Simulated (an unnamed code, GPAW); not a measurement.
## A script for RbCdF$_{3}$ (GLLB-SC)

These are simulated results from GPAW 26.7.0, not measurements. The cell began as a database structure and was relaxed with r2SCAN in plane waves (unnamed code). It may be hypothetical. All runs are without spin polarisation.

Space group Pm-3m (No. 221), cubic; a = 4.415 Å in the conventional setting, 17.21 Å³ an atom. Rb has 12 F at 3.12 Å; Cd has 6 F at 2.21 Å; F has 2 Cd at 2.21 Å and 4 Rb at 3.12 Å.

GLLB-SC is a model potential. Its fundamental gap is the Kohn-Sham gap plus a derivative discontinuity, which the script evaluates at the band edges among the listed k points. Its total energy isn't variational and serves nothing here.

run.py reads:

```python
import json
from ase import Atoms
from gpaw import GPAW, PW, FermiDirac

atoms = Atoms(['Rb', 'Cd', 'F', 'F', 'F'],
              cell=[[4.41459423, 0.0, 0.0], [0.0, 4.41459423, 0.0], [0.0, 0.0, 4.41459423]],
              scaled_positions=[[0.0, 0.0, 0.0], [0.5, 0.5, 0.5], [0.0, 0.5, 0.5], [0.5, 0.0, 0.5], [0.5, 0.5, 0.0]],
              pbc=True)
calc = GPAW(mode=PW(400), xc='GLLBSC', kpts={'size': (4, 4, 4), 'gamma': True},
            occupations=FermiDirac(0.02), maxiter=100, legacy_gpaw=True, txt='gpaw.txt')
atoms.calc = calc
res = {'energy': atoms.get_potential_energy(force_consistent=True)}
res['electrons'] = calc.get_number_of_electrons()
res['k'] = calc.get_ibz_k_points().tolist()
res['levels'] = [calc.get_eigenvalues(kpt=i).tolist() for i in range(len(res['k']))]
points = [[0.0, 0.0, 0.0], [0.0, 0.5, 0.0], [0.5, 0.5, 0.0], [0.5, 0.5, 0.5]]
bands = calc.fixed_density(kpts=points, symmetry='off', nbands=round(res['electrons']) // 2 + 6, convergence={'bands': -2}, txt='bands.txt')
res['points'] = [bands.get_eigenvalues(kpt=i).tolist() for i in range(len(points))]
homo, lumo = bands.get_homo_lumo()
potential = calc.hamiltonian.xc.response.calculate_discontinuity_potential(homo, lumo)
res['discontinuity'] = bands.hamiltonian.xc.response.calculate_discontinuity(potential)
json.dump(res, open('results.json', 'w'))
print('free energy (eV):', round(res['energy'], 5))
```

Command: `python run.py`.

The log gpaw.txt, trimmed of paths, versions and times, then the last line on the terminal. An iter line gives the energy in eV and the logarithms of the changes of orbitals (plane waves alone) and density (c: converged):

```
___ ___ ___ _ _ _
 |   |   |_  | | | |

 | | | | | . | | | |

 |__ |  _|___|_____|  26.7.0
 |___|_|

Input parameters:
  kpts: {gamma: True,
         size: (4, 4, 4)}
  maxiter: 100
  mode: {ecut: 400.0,
         name: pw}
  occupations: {fixmagmom: False,
                name: fermi-dirac,
                width: 0.02}
  xc: GLLBSC

System changes: positions, numbers, cell, pbc, initial_charges, initial_magmoms

Initialize ...

species:
  Rb:
    name:    Rubidium
    Z:       37.0
    valence: 9
    core:    28
    charge:  0.0  # [|e|]
    compensation charges:
      type: gauss
      rc: 0.38  # [Å]
      lmax: 2
    cutoffs:
      filter: 2.43  # [Å]
      core: 1.99  # [Å]
    projectors
    | kind |    occ | energy [eV] | rcut [Å] |

    |------|--------|-------------|----------|

    |   4s |  2.000 |     -31.799 |    1.376 |

    |   5s |  1.000 |      -3.005 |    1.376 |

    |   4p |  6.000 |     -15.869 |    1.270 |

    |    p |        |      11.343 |    1.270 |

    |    d |        |       0.000 |    1.217 |

    Using partial waves for Rb as LCAO basis

  Cd:
    name:    Cadmium
    Z:       48.0
    valence: 12
    core:    36
    charge:  0.0  # [|e|]
    compensation charges:
      type: gauss
      rc: 0.38  # [Å]
      lmax: 2
    cutoffs:
      filter: 2.12  # [Å]
      core: 2.62  # [Å]
    projectors
    | kind |    occ | energy [eV] | rcut [Å] |

    |------|--------|-------------|----------|

    |   5s |  2.000 |      -8.047 |    1.191 |

    |   5p |  0.000 |      -3.235 |    1.228 |

    |   4d | 10.000 |     -14.478 |    1.164 |

    |    s |        |      19.165 |    1.191 |

    |    p |        |      23.976 |    1.228 |

    |    d |        |      12.733 |    1.164 |

    Using partial waves for Cd as LCAO basis

  F:
    name:    Fluorine
    Z:       9.0
    valence: 7
    core:    2
    charge:  0.0  # [|e|]
    compensation charges:
      type: gauss
      rc: 0.20  # [Å]
      lmax: 2
    cutoffs:
      filter: 1.14  # [Å]
      core: 0.74  # [Å]
    projectors
    | kind |    occ | energy [eV] | rcut [Å] |

    |------|--------|-------------|----------|

    |   2s |  2.000 |     -36.122 |    0.635 |

    |   2p |  5.000 |     -16.598 |    0.635 |

    |    s |        |      -8.911 |    0.635 |

    |    p |        |      10.613 |    0.635 |

    |    d |        |       0.000 |    0.635 |

    Using partial waves for F as LCAO basis

Reference energy: -241270.954592  # eV

Spin-paired calculation

Convergence criteria:
 Maximum [total energy] change in last 3 cyles: 0.0005 eV / valence electron
 Maximum integral of absolute [dens]ity change: 0.0001 electrons / valence electron
 Maximum integral of absolute [eigenst]ate change: 4e-08 eV^2 / valence electron
 Maximum number of scf [iter]ations: 100
 (Square brackets indicate name in SCF output, whereas a 'c' in
 the SCF output indicates the quantity has converged.)

Symmetries present (total): 48

  ( 1  0  0)  ( 1  0  0)  ( 1  0  0)  ( 1  0  0)  ( 1  0  0)  ( 1  0  0)
  ( 0  1  0)  ( 0  1  0)  ( 0  0  1)  ( 0  0  1)  ( 0  0 -1)  ( 0  0 -1)
  ( 0  0  1)  ( 0  0 -1)  ( 0  1  0)  ( 0 -1  0)  ( 0  1  0)  ( 0 -1  0)

  ( 1  0  0)  ( 1  0  0)  ( 0  1  0)  ( 0  1  0)  ( 0  1  0)  ( 0  1  0)
[... 23 lines left out ...]
  (-1  0  0)  (-1  0  0)  (-1  0  0)  (-1  0  0)  (-1  0  0)  (-1  0  0)
  ( 0  0  1)  ( 0  0  1)  ( 0  0 -1)  ( 0  0 -1)  ( 0 -1  0)  ( 0 -1  0)
  ( 0  1  0)  ( 0 -1  0)  ( 0  1  0)  ( 0 -1  0)  ( 0  0  1)  ( 0  0 -1)

64 k-points: 4 x 4 x 4 Monkhorst-Pack grid + [1/8,1/8,1/8]
10 k-points in the irreducible part of the Brillouin zone
       k-points in crystal coordinates                weights
   0:     0.00000000    0.00000000    0.00000000          1/64
   1:     0.25000000    0.00000000    0.00000000          6/64
   2:     0.25000000    0.25000000    0.00000000         12/64
   3:     0.25000000    0.25000000    0.25000000          8/64
   4:     0.50000000    0.00000000    0.00000000          3/64
   5:     0.50000000    0.25000000    0.00000000         12/64
   6:     0.50000000    0.25000000    0.25000000         12/64
   7:     0.50000000    0.50000000    0.00000000          3/64
   8:     0.50000000    0.50000000    0.25000000          6/64
   9:     0.50000000    0.50000000    0.50000000          1/64

Wave functions: Plane wave expansion
  Cutoff energy: 400.000 eV
  Number of coefficients (min, max): 1542, 1596
  Pulay-stress correction: 0.000000 eV/Ang^3 (de/decut=0.000000)
  Using FFTW library
  ScaLapack parameters: grid=1x1, blocksize=None
  Wavefunction extrapolation:
    Improved wavefunction reuse through dual PAW basis

Occupation numbers: Fermi-Dirac:
  width: 0.0200  # eV

Eigensolver
   Davidson(niter=2)

Densities:
  Coarse grid: 21*21*21 grid
  Fine grid: 42*42*42 grid
  Total Charge: 0.000000

Density mixing:
  Method: separate
  Backend: msr1
  Linear mixing parameter: 0.05
  old densities: 10
  Width of damping distribution: 1.1
  Damping of long wavelength oscillations: 20

Hamiltonian:
  XC and Coulomb potentials evaluated on a 42*42*42 grid
  Using the GLLBSC Exchange-Correlation functional
  External potential:
    NoExternalPotential

XC parameters: GLLBSC functional being used consists of
  -----------------------------------------------------------------------
  | Weight | Module     | Description                                   |

  -----------------------------------------------------------------------
  |  1.000 | SCREENING  | GGA_X_PBE_SOL with 2 nearest neighbor stencil |

  |  1.000 | RESPONSE   | eps=0.0500 eV                                 |

  |  1.000 | XC         | GGA_C_PBE_SOL with 2 nearest neighbor stencil |

  -----------------------------------------------------------------------

Total number of cores used: 1

Number of atoms: 5
Number of atomic orbitals: 26
Number of bands in calculation: 26
Number of valence electrons: 42
Bands to converge: occupied

... initialized

Initializing position-dependent things.

Density initialized from atomic densities
Creating initial wave functions:
  26 bands from LCAO basis set

    .----------.
   /|          |

  / |          |

 *  |          |

 | F|   Cd     |

 |  .----------.
 | /   FF     /
 |/          /
 Rb---------*
Positions:
   0 Rb     0.000000    0.000000    0.000000    ( 0.0000,  0.0000,  0.0000)
   1 Cd     2.207297    2.207297    2.207297    ( 0.0000,  0.0000,  0.0000)
   2 F      0.000000    2.207297    2.207297    ( 0.0000,  0.0000,  0.0000)
   3 F      2.207297    0.000000    2.207297    ( 0.0000,  0.0000,  0.0000)
   4 F      2.207297    2.207297    0.000000    ( 0.0000,  0.0000,  0.0000)

Unit cell:
           periodic     x           y           z      points  spacing
  1. axis:    yes    4.414594    0.000000    0.000000    21     0.2102
  2. axis:    yes    0.000000    4.414594    0.000000    21     0.2102
  3. axis:    yes    0.000000    0.000000    4.414594    21     0.2102

  Lengths:   4.414594   4.414594   4.414594
  Angles:   90.000000  90.000000  90.000000

Effective grid spacing dv^(1/3) = 0.2102

iter:   1   -23.680735
iter:   2   -19.516334   -0.69  -1.16
iter:   3   -17.853071   -1.46  -1.21
iter:   4   -15.763992   -1.65  -1.41
iter:   5   -17.672512   -1.22  -1.59
iter:   6   -16.007854   -2.01  -1.57
iter:   7   -15.637620   -2.47  -2.11
iter:   8   -15.757742   -3.34  -2.21
iter:   9   -15.772003   -4.54  -2.73
iter:  10   -15.786618   -4.68  -3.09
iter:  11   -15.783546c  -5.82  -3.84
iter:  12   -15.782700c  -5.46  -3.74
iter:  13   -15.781833c  -6.85  -4.41c
iter:  14   -15.781234c  -7.22  -4.55c
iter:  15   -15.781555c  -8.28c -5.18c

Converged after 15 iterations.

Energy contributions relative to reference atoms: (reference = -241270.954592)

Kinetic:        +47.159252
Potential:      -35.870610
External:        +0.000000
XC:             -27.866264
Entropy (-ST):   -0.000000
Local:           +0.796067
SIC:             +0.000000
--------------------------
Free energy:    -15.781555
Extrapolated:   -15.781555

GLLBSC response reference energy: -1.71114 eV (from HOMO)

Showing only first 2 kpts
 Kpt  Band  Eigenvalues  Occupancy
  0    19     -3.31070    2.00000
  0    20     -3.31070    2.00000
  0    21      2.81976    0.00000
  0    22      9.34592    0.00000

  1    19     -3.29512    2.00000
  1    20     -3.29512    2.00000
  1    21      3.69251    0.00000
  1    22      8.36110    0.00000

Fermi level: -0.25347

Gap: 4.531 eV
Transition (v -> c):
  (s=0, k=9, n=20, [0.50, 0.50, 0.50]) -> (s=0, k=0, n=21, [0.00, 0.00, 0.00])
Direct/indirect transitions are different
Direct gap: 6.130 eV
Transition at: (s=0, k=0, n=20, [0.00, 0.00, 0.00])

free energy (eV): -15.78155
```

The gap in the log is over the mesh alone; results.json adds the listed points. GLLB-SC gives a gap of 6.22 eV (4.531 eV Kohn-Sham over the listed points plus 1.690 eV discontinuity). On the same cell, plane-wave PBE (unnamed code, 6×6×6 k points and the special points) gives a gap of 3.23 eV and r2SCAN a gap of 3.96 eV; on shared hosts these took about 6.2 and 18 core-seconds on the 5-atom cell. Semilocal gaps usually lie below measured ones.

Spin-orbit coupling is left out.
